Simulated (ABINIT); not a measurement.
# LiVO2 (R-3m) in ABINIT: Hund's J by linear response with LDA+U

Aim: the Hund's J by linear response of LiVO2 with LDA+U.

Program: ABINIT 10.8.3 (patched build). These are calculated values, not measurements. Logs are shortened: lines on timing, memory, paths and dates and some standing lists are left out, and cuts for length are marked. The log counts tension as positive stress, the text compression.

**1. The crystal as given**

It takes space group R-3m (No. 166, trigonal). The conventional cell has a = 2.837 Å, b = 2.837 Å, c = 14.773 Å, α = 90.00°, β = 90.00°, γ = 120.00°. V (site symmetry -3m) has 6 O at 1.98 Å as nearest neighbours. O (site symmetry 3m) has 3 V at 1.98 Å and 3 Li at 2.12 Å as nearest neighbours. Around Li (site symmetry -3m) lie 6 O at 2.12 Å.

**2. Hund's J by linear response, LDA+U, collinear spin, ferromagnetic start**

run.abi reads:

```
# Datasets
ndtset 3

# Pseudopotentials
pp_dirpath "./"
pseudos "V.LDA_PW-JTH.xml, O.LDA_PW-JTH.xml, Li.LDA_PW-JTH.xml"

# Structure
acell 3*1.0 Angstrom
rprim
     1.4186500000     0.8190579594     4.9244666667
    -1.4186500000     0.8190579594     4.9244666667
     0.0000000000    -1.6381159188     4.9244666667
ntypat 3
znucl 23 8 3
natom 4
typat 1 2 2 3
xred
            1/2            1/2            1/2
   0.7582000000   0.7582000000   0.7582000000
   0.2418000000   0.2418000000   0.2418000000
            0.0            0.0            0.0

# Plane-wave basis
ecut 19.0
pawecutdg 38.0

# k points
kptopt 2
ngkpt 6 6 6
nshiftk 1
shiftk 0.0 0.0 0.0

# Exchange and correlation
ixc 7

# Bands and occupations
nband 19
occopt 3
tsmear 0.00183747

# Spin
nsppol 2
spinat
     0.0000000000     0.0000000000     2.0000000000
     0.0000000000     0.0000000000     0.0000000000
     0.0000000000     0.0000000000     0.0000000000
     0.0000000000     0.0000000000     0.0000000000
nsym 1

# DFT+U
usepawu 1
lpawu 2 -1 -1
upawu 4.0 0.0 0.0 eV
jpawu 0.0 0.0 0.0 eV
dmatpuopt 3

# SCF cycle
nstep 120
tolvrs 1.0e-9

# Output
prteig 0
prtebands 0
prtden 0
prtwf 0

# Linear response
irdwfk 1
macro_uj 4
pawujat 1
pawujv1 -0.1 eV
pawujv2 0.05 eV
pawujv3 0.1 eV
```

gs.abi reads:

```
# Pseudopotentials
pp_dirpath "./"
pseudos "V.LDA_PW-JTH.xml, O.LDA_PW-JTH.xml, Li.LDA_PW-JTH.xml"

# Structure
acell 3*1.0 Angstrom
rprim
     1.4186500000     0.8190579594     4.9244666667
    -1.4186500000     0.8190579594     4.9244666667
     0.0000000000    -1.6381159188     4.9244666667
ntypat 3
znucl 23 8 3
natom 4
typat 1 2 2 3
xred
            1/2            1/2            1/2
   0.7582000000   0.7582000000   0.7582000000
   0.2418000000   0.2418000000   0.2418000000
            0.0            0.0            0.0

# Plane-wave basis
ecut 19.0
pawecutdg 38.0

# k points
kptopt 2
ngkpt 6 6 6
nshiftk 1
shiftk 0.0 0.0 0.0

# Exchange and correlation
ixc 7

# Bands and occupations
nband 19
occopt 3
tsmear 0.00183747

# Spin
nsppol 2
spinat
     0.0000000000     0.0000000000     2.0000000000
     0.0000000000     0.0000000000     0.0000000000
     0.0000000000     0.0000000000     0.0000000000
     0.0000000000     0.0000000000     0.0000000000
nsym 1

# DFT+U
usepawu 1
lpawu 2 -1 -1
upawu 4.0 0.0 0.0 eV
jpawu 0.0 0.0 0.0 eV
dmatpuopt 3

# SCF cycle
nstep 120
tolvrs 1.0e-9

# Output
prteig 0
prtebands 0
prtden 0
```

Potentials or basis: JTH PAW LDA v2.0.

Launch:

```bash
$ abinit gs.abi > log 2>&1
$ ln -s gso_WFK runi_DS1_WFK
$ ln -s gso_WFK runi_DS2_WFK
$ ln -s gso_WFK runi_DS3_WFK
$ abinit run.abi > log 2>&1
$ lruj runo_DS1_LRUJ.nc runo_DS2_LRUJ.nc runo_DS3_LRUJ.nc > lruj.log 2>&1
```

run.abo:

```text
.Version 10.8.3 of ABINIT
 DATASET    1 : space group P1 (#  1); Bravais aP (primitive triclinic)
================================================================================
 Values of the parameters that define the memory need for DATASET  1.
     intxc =       0    ionmov =       0      iscf =      17    lmnmax =      18
     lnmax =       6     mgfft =      40  mpssoang =       3    mqgrid =    3001
     natom =       4  nloc_mem =       2    nspden =       2   nspinor =       1
    nsppol =       2      nsym =       1    n1xccc =       1    ntypat =       3
    occopt =       3   xclevel =       1
       mpw =         930          nfft =       64000          nkpt =         112
 PAW method is used; the additional fine FFT grid is defined by:
   mgfftf=        60    nfftf =    216000
================================================================================
================================================================================
[... 15 lines left out ...]
 DATASET    3 : space group P1 (#  1); Bravais aP (primitive triclinic)
================================================================================
 Values of the parameters that define the memory need for DATASET  3.
     intxc =       0    ionmov =       0      iscf =      17    lmnmax =      18
     lnmax =       6     mgfft =      40  mpssoang =       3    mqgrid =    3001
     natom =       4  nloc_mem =       2    nspden =       2   nspinor =       1
    nsppol =       2      nsym =       1    n1xccc =       1    ntypat =       3
    occopt =       3   xclevel =       1
       mpw =         930          nfft =       64000          nkpt =         112
 PAW method is used; the additional fine FFT grid is defined by:
   mgfftf=        60    nfftf =    216000
================================================================================
================================================================================

--------------------------------------------------------------------------------
------------- Echo of variables that govern the present computation ------------
--------------------------------------------------------------------------------
 -outvars: echo values of preprocessed input variables --------
            acell      1.8897261259E+00  1.8897261259E+00  1.8897261259E+00 Bohr
              amu      5.09415000E+01  1.59994000E+01  6.94100000E+00
         atvshift1      -0.00367   -0.00367   -0.00367   -0.00367   -0.00367
                         0.00367    0.00367    0.00367    0.00367    0.00367
                         0.00000    0.00000    0.00000    0.00000    0.00000
                         0.00000    0.00000    0.00000    0.00000    0.00000
                         0.00000    0.00000    0.00000    0.00000    0.00000
                         0.00000    0.00000    0.00000    0.00000    0.00000
                         0.00000    0.00000    0.00000    0.00000    0.00000
                         0.00000    0.00000    0.00000    0.00000    0.00000
         atvshift2       0.00184    0.00184    0.00184    0.00184    0.00184
                        -0.00184   -0.00184   -0.00184   -0.00184   -0.00184
                         0.00000    0.00000    0.00000    0.00000    0.00000
                         0.00000    0.00000    0.00000    0.00000    0.00000
                         0.00000    0.00000    0.00000    0.00000    0.00000
                         0.00000    0.00000    0.00000    0.00000    0.00000
                         0.00000    0.00000    0.00000    0.00000    0.00000
                         0.00000    0.00000    0.00000    0.00000    0.00000
         atvshift3       0.00367    0.00367    0.00367    0.00367    0.00367
                        -0.00367   -0.00367   -0.00367   -0.00367   -0.00367
                         0.00000    0.00000    0.00000    0.00000    0.00000
                         0.00000    0.00000    0.00000    0.00000    0.00000
                         0.00000    0.00000    0.00000    0.00000    0.00000
                         0.00000    0.00000    0.00000    0.00000    0.00000
                         0.00000    0.00000    0.00000    0.00000    0.00000
                         0.00000    0.00000    0.00000    0.00000    0.00000
           diemix      4.50000000E-01
        dmatpuopt           3
             ecut      1.90000000E+01 Hartree
           irdwfk           1
                       outvar_i_n : Printing only first  50 k-points.
              ixc           7
           jdtset        1    2    3
                       outvar_i_n : Printing only first  50 k-points.
           kptopt           2
         kptrlatt        6    0    0      0    6    0      0    0    6
          kptrlen      3.21703196E+01
            lpawu           2      -1      -1
         macro_uj        4
            natom           4
            nband          19
[... 216 lines left out ...]
           pawujv3     3.6749322176E-03 Hartree
           prtden           0
        prtebands           0
           prteig           0
            prtwf           0
            rprim      1.4186500000E+00  8.1905795940E-01  4.9244666667E+00
                      -1.4186500000E+00  8.1905795940E-01  4.9244666667E+00
                       0.0000000000E+00 -1.6381159188E+00  4.9244666667E+00
          spgroup           1
           spinat      0.0000000000E+00  0.0000000000E+00  2.0000000000E+00
                       0.0000000000E+00  0.0000000000E+00  0.0000000000E+00
                       0.0000000000E+00  0.0000000000E+00  0.0000000000E+00
                       0.0000000000E+00  0.0000000000E+00  0.0000000000E+00
           tolvrs      1.00000000E-09
           tsmear      1.83747000E-03 Hartree
            typat      1  2  2  3
            upawu      1.46997289E-01  0.00000000E+00  0.00000000E+00 Hartree
          usepawu           1
           useylm           1
                       outvars : Printing only first  50 k-points.
           xangst      0.0000000000E+00  0.0000000000E+00  7.3867000000E+00
                      -5.3406976527E-17  9.6212555688E-17  1.1201191880E+01
                      -4.7180984074E-18  8.0047668890E-18  3.5722081200E+00
                       0.0000000000E+00  0.0000000000E+00  0.0000000000E+00
            xcart      0.0000000000E+00  0.0000000000E+00  1.3958839974E+01
                      -1.0092455885E-16  1.8181538012E-16  2.1167184937E+01
                      -8.9159138251E-18  1.5126817122E-17  6.7504950116E+00
                       0.0000000000E+00  0.0000000000E+00  0.0000000000E+00
             xred      5.0000000000E-01  5.0000000000E-01  5.0000000000E-01
                       7.5820000000E-01  7.5820000000E-01  7.5820000000E-01
                       2.4180000000E-01  2.4180000000E-01  2.4180000000E-01
                       0.0000000000E+00  0.0000000000E+00  0.0000000000E+00
            znucl       23.00000    8.00000    3.00000

================================================================================

 chkinp: Checking input parameters for consistency, jdtset=   1.

 chkinp: Checking input parameters for consistency, jdtset=   2.
[... 35 lines left out ...]
 getcut : COMMENT -
  Note that boxcut > 2.2 ; recall that boxcut=Gcut(box)/Gcut(sphere) = 2
  is sufficient for exact treatment of convolution.
  Such a large boxcut is a waste : you could raise ecut
  e.g. ecut=   46.235462 Hartrees makes boxcut=2

--- Pseudopotential description ------------------------------------------------
- pspini: atom type   1  psp file is ./V.LDA_PW-JTH.xml
 Pseudopotential format is: paw10
 basis_size (lnmax)=  6 (lmn_size= 18), orbitals=   0   0   1   1   2   2
 Spheres core radius: rc_sph= 2.21062609
 Shapefunction is BESSEL type: shapef(r,l)=aa(1,l)*jl(q(1,l)*r)+aa(2,l)*jl(q(2,l)*r)
 Radius for shape functions =  2.01138968
 Compensation charge density is not taken into account in XC energy/potential

- pspini: atom type   2  psp file is ./O.LDA_PW-JTH.xml
 Pseudopotential format is: paw10
 basis_size (lnmax)=  4 (lmn_size=  8), orbitals=   0   0   1   1
 Spheres core radius: rc_sph= 1.41465230
 Shapefunction is SIN type: shapef(r)=[sin(pi*r/rshp)/(pi*r/rshp)]**2
 Radius for shape functions =  1.20231231
 Compensation charge density is not taken into account in XC energy/potential

- pspini: atom type   3  psp file is ./Li.LDA_PW-JTH.xml
 Pseudopotential format is: paw10
 basis_size (lnmax)=  5 (lmn_size=  9), orbitals=   0   0   0   1   1
 Spheres core radius: rc_sph= 1.60264751
 Shapefunction is BESSEL type: shapef(r,l)=aa(1,l)*jl(q(1,l)*r)+aa(2,l)*jl(q(2,l)*r)
 Radius for shape functions =  1.30023672
 Compensation charge density is not taken into account in XC energy/potential

   1.03108141E+03                                ecore*ucvol(ha*bohr**3)
--------------------------------------------------------------------------------

-inwffil : will read wavefunctions from disk file runi_DS1_WFK

 ******************************************
 DFT+U Method used: FLL
 ******************************************
[... 831 lines left out ...]
-Cartesian components of stress tensor (GPa)         [Pressure=  8.1685E+00 GPa]
- sigma(1 1)= -1.26656637E+01  sigma(3 2)= -5.50812101E-06
- sigma(2 2)= -1.26656480E+01  sigma(3 1)=  1.03489272E-05
- sigma(3 3)=  8.25894972E-01  sigma(2 1)=  1.56793762E-05

== END DATASET(S) ==============================================================
================================================================================

 -outvars: echo values of variables after computation  --------
            acell      1.8897261259E+00  1.8897261259E+00  1.8897261259E+00 Bohr
           etotal1    -1.1195881308E+02
           etotal2    -1.1194905672E+02
           etotal3    -1.1194584405E+02
            fcart1     7.5825144217E-09 -9.5197722206E-10  9.7829996752E-08
                       2.1575356781E-08 -7.5624122615E-09 -1.5717870087E-02
                      -2.6363447482E-08  8.1974713740E-09  1.5717863479E-02
                      -2.7944237202E-09  3.1691810957E-10 -9.1221284893E-08
            fcart2    -5.5941985760E-10 -5.3230802451E-10  2.9295971017E-07
                       1.8276072969E-08 -8.9720354087E-09 -1.5531732342E-02
                      -1.7963863190E-08  9.0806330355E-09  1.5531673665E-02
                       2.4721007862E-10  4.2371039778E-10 -2.3428282849E-07
            fcart3     1.1718452293E-09  1.9329191945E-08  1.2342474455E-07
                       1.4778503910E-08 -1.4363433567E-08 -1.5478666091E-02
                      -1.5557377467E-08  1.1605372146E-09  1.5478660133E-02
                      -3.9297167214E-10 -6.1262955933E-09 -1.1746712029E-07
            rprim      1.4186500000E+00  8.1905795940E-01  4.9244666667E+00
                      -1.4186500000E+00  8.1905795940E-01  4.9244666667E+00
                       0.0000000000E+00 -1.6381159188E+00  4.9244666667E+00
           strten1    -4.3951598425E-04 -4.3951543435E-04  2.2903893281E-05
                      -1.8878494775E-10  3.4746190096E-10  5.4824738576E-10
           strten2    -4.3273306959E-04 -4.3273246971E-04  2.6876287226E-05
                      -2.1035489158E-10  4.4393608389E-10  6.0251830206E-10
           strten3    -4.3049716025E-04 -4.3049662401E-04  2.8071599518E-05
                      -1.8721722780E-10  3.5175288588E-10  5.3293116614E-10
           xangst      0.0000000000E+00  0.0000000000E+00  7.3867000000E+00
                      -5.3406976527E-17  9.6212555688E-17  1.1201191880E+01
                      -4.7180984074E-18  8.0047668890E-18  3.5722081200E+00
                       0.0000000000E+00  0.0000000000E+00  0.0000000000E+00
             xred      5.0000000000E-01  5.0000000000E-01  5.0000000000E-01
                       7.5820000000E-01  7.5820000000E-01  7.5820000000E-01
                       2.4180000000E-01  2.4180000000E-01  2.4180000000E-01
                       0.0000000000E+00  0.0000000000E+00  0.0000000000E+00
 Calculation completed.
```

It took 11 min on 1 thread of AMD EPYC 9R45 (Zen 5), shared host; peak memory 0.26 GiB.

Results:

* Free energy: -3046.3770 eV
* Pressure: 8.3 GPa
* Largest force: 0.802 eV/Å
* Band gap on the k mesh: 1.45 eV, direct
* Net moment: 2.00 μB per cell
* Site moments: V +1.78; O +0.02; Li -0.00 μB
* Hund's J from linear response: 1.25 eV

Forces in eV/Å, atoms in the order of the input:
```
V    0.000  0.000  0.000
O    0.000  0.000 -0.802
O    0.000  0.000  0.802
Li   0.000  0.000  0.000
```

Eigenvalues of the final occupation matrices:
```
  site  spin  trace               eigenvalues
atom 1     1   2.22  0.11 0.20 0.20 0.86 0.86
atom 1     2   0.45  0.05 0.05 0.05 0.15 0.15
```

Caveat: the k mesh is coarse (spacing up to 0.43 Å⁻¹), so the values aren't converged; the shifted atom has its images in every cell, so this scalar value isn't converged in cell size and belongs to these projectors alone.
